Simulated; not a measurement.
# AlRh under changes of volume

One of the cells (13.196 Å³/atom); the others are scaled copies at fixed shape and fractional positions:

```xyz
2
Lattice="2.9773 0.0000 0.0000 0.0000 2.9773 0.0000 0.0000 0.0000 2.9773" Properties=species:S:1:pos:R:3 pbc="T T T"
Rh    1.4887    1.4887    1.4887
Al    0.0000    0.0000    0.0000
```

The cell comes from a database or a generator and needn't be the stable form of this composition.

- Program: an electronic-structure code
- Functional: LDA
- Potentials or basis: built-in PAW
- Cutoff: 420 eV (not typed: the program's choice for these potentials)
- k mesh: 9 × 9 × 9
- Occupations: fermi-dirac, width 0.05 eV
- Spin: no spin polarisation

```csv
volume (Å³/atom),energy over the lowest point (meV/atom),pressure (GPa)
12.404,8.97,7.9
12.668,0.39,2.6
12.932,0.00,-2.0
13.196,6.91,-6.2
13.460,20.33,-9.9
13.724,?,?
13.988,63.95,-16.2
```

Task: What does the run at 13.724 Å³/atom give?

Result: Energy over the lowest point 39.54 meV/atom; pressure -13.3 GPa.

Worked out: A Birch-Murnaghan fit of order 3 (a polynomial in V^(-2/3)) to the other rows has its minimum at 12.81 Å³/atom with B0 = V·E''(V) = 226 GPa and B' = 4.6. It gives 39.55 meV/atom at 13.724 Å³/atom, against the run's 39.54, and -dE/dV = -13.3 GPa, against -13.3.

Energies are extrapolated to zero smearing.

Caveats: the PAW data sets come from PBE, with cores solved anew for the run's functional, which leaves a small shift of forces and pressure.

Cost: 7 timed runs behind this (LDA single point; inputs of 2 atoms) took 0.98 to 1.7 s of wall time each (median 1.2 s), on one thread of Intel Xeon at 2.3 GHz. Launch command: `dft run input.yaml --threads 1 --pin off --max-ram 3584MiB --backend cpu --events-out ev --progress --plain --runs-dir out`. The hosts were shared, and the program was a development build.
